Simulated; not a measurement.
**Calculated gradients around a point defect for SnCl2 with fluorine replacing Cl**

Defect: fluorine replacing Cl, neutral cell, 24 atoms; a supercell of SnCl2 (space group Pnma) built from a Materials Project structure (computed, not necessarily an observed phase), with the ions relaxed around the defect (PBE).

Space group Cm (No. 8); a = 16.1273, b = 8.5791, c = 12.5546 Å, β = 129.96°.

| site | Wyckoff | site symmetry | x | y | z |
| --- | --- | --- | --- | --- | --- |
| Sn1 | 4b | 1 | 0.2558 | 0.2495 | 0.5574 |
| Sn3 | 2a | m | 0.4658 | 0.5000 | 0.4364 |
| Sn4 | 2a | m | 0.4708 | 0.0000 | 0.4413 |
| Sn5 | 2a | m | 0.5405 | 0.0000 | 0.0529 |
| Sn6 | 2a | m | 0.0633 | 0.0000 | 0.0576 |
| Sn7 | 4b | 1 | 0.7091 | 0.2540 | 0.9355 |
| F | 2a | m | 0.0959 | 0.0000 | 0.9171 |
| Cl10 | 2a | m | 0.5555 | 0.0000 | 0.8540 |
| Cl11 | 2a | m | 0.3434 | 0.5000 | 0.0628 |
| Cl12 | 2a | m | 0.3574 | 0.0000 | 0.0753 |
| Cl13 | 2a | m | 0.1809 | 0.0000 | 0.6472 |
| Cl14 | 2a | m | 0.6810 | 0.0000 | 0.6516 |
| Cl15 | 4b | 1 | 0.2228 | 0.2544 | 0.1565 |
| Cl17 | 4b | 1 | 0.4180 | 0.2558 | 0.9018 |
| Cl19 | 4b | 1 | 0.4775 | 0.2569 | 0.5877 |
| Cl21 | 2a | m | 0.2438 | 0.5000 | 0.4079 |
| Cl22 | 2a | m | 0.2467 | 0.0000 | 0.4108 |
| Cl23 | 4b | 1 | 0.0443 | 0.2521 | 0.3536 |

One atom of each set is listed; the run and its k-mesh use a cell of 24 atoms with edges of 10.54, 12.55, 9.13 Å.

The numbers come from a DFT calculation (PBE, plane waves and PAW, scalar-relativistic, 420 eV cutoff, Γ-centred 3×3×3 k-points, Fermi–Dirac smearing 0.01 eV).

C_Q = eQV_zz/h, which is 24.18 MHz for Q = 1 b and V_zz = 10²¹ V/m²; η = (V_xx − V_yy)/V_zz.

Moments used: Q(35Cl) = -81.12 mb. A dash for C_Q marks nuclei without such a moment.

The last gradient column comes from a run on the pure host: its own cell of 12 atoms at the same lattice, PBE, 4×7×3 k-points, ions relaxed with PBE. Small differences can come from the two k-meshes.

Task: What gradients do the nuclei at and around the defect feel?

Result: The run is not spin-polarised.

```csv
site,atoms alike,distance (Å),V_zz (10²¹ V/m²),η,C_Q (MHz),V_zz (η) in the pure host
F,1,0.00,7.29,0.56,–,Cl 6.69 (0.01)
Sn6,1,2.14,-10.44,0.33,–,-6.79 (0.78)
Sn7,2,2.70,-8.21,0.90,–,-6.79 (0.78)
Cl15,2,3.18,6.50,0.35,-12.7,6.69 (0.01)
Cl12,1,3.31,-6.25,0.42,12.3,-7.68 (0.48)
Cl17,2,3.46,-8.55,0.48,16.8,-7.68 (0.48)
Cl19,2,3.87,-7.22,0.51,14.2,-7.68 (0.48)
Cl10,1,4.33,6.10,0.38,-12.0,6.69 (0.01)
Cl13,1,4.40,6.05,0.01,-11.9,6.69 (0.01)
Sn4,1,5.36,-7.64,0.67,–,-6.79 (0.78)
Cl23,2,6.00,6.78,0.23,-13.3,6.69 (0.01)
```

The nearest sites are listed, then the nearest (where missing) and the farthest of each element: 11 of 18 sites, with |V_zz| up to 9.24 on the others.

Against the pure host, among the host's own atoms, the gradient tensor moves most on Sn6 at 2.14 Å, by 6.94 along its most changed direction (V_zz from -6.79 to -10.44); on Cl23, the farthest listed (6.00 Å), it moves by 1.21.

The impurity has 1 Sn at 2.14 Å; also 2 Sn at 2.70 Å. It stands 0.7 Å off the host's site.

The defect repeats with the cell of 24 atoms, so it feels its images. Cl10 and Cl23 lie about as near to a second image as to the first, so V_zz and η there (zeros too) aren't those beside a lone defect. The relaxation keeps the site symmetry m of the start, so the impurity can move only within its mirror plane; a start off the site could end lower. Without spin–orbit coupling (the program notes it for Sn) the gradients can shift by some per cent, and by up to a factor of two, as the program warns. Where η is near 1 the sign of V_zz means little.

Timing: of two timed runs behind this (inputs of 12 to 24 atoms), the shorter took 1.9 min of wall time and the longer 27 min, on one thread of Arm Neoverse N1 or Arm Neoverse V2. Launch command: `dft run input.yaml --threads 1 --pin off --max-ram 3072MiB --backend cpu --events-out ev --progress --plain --runs-dir out`. The machines were shared with other jobs. The program was a development build.
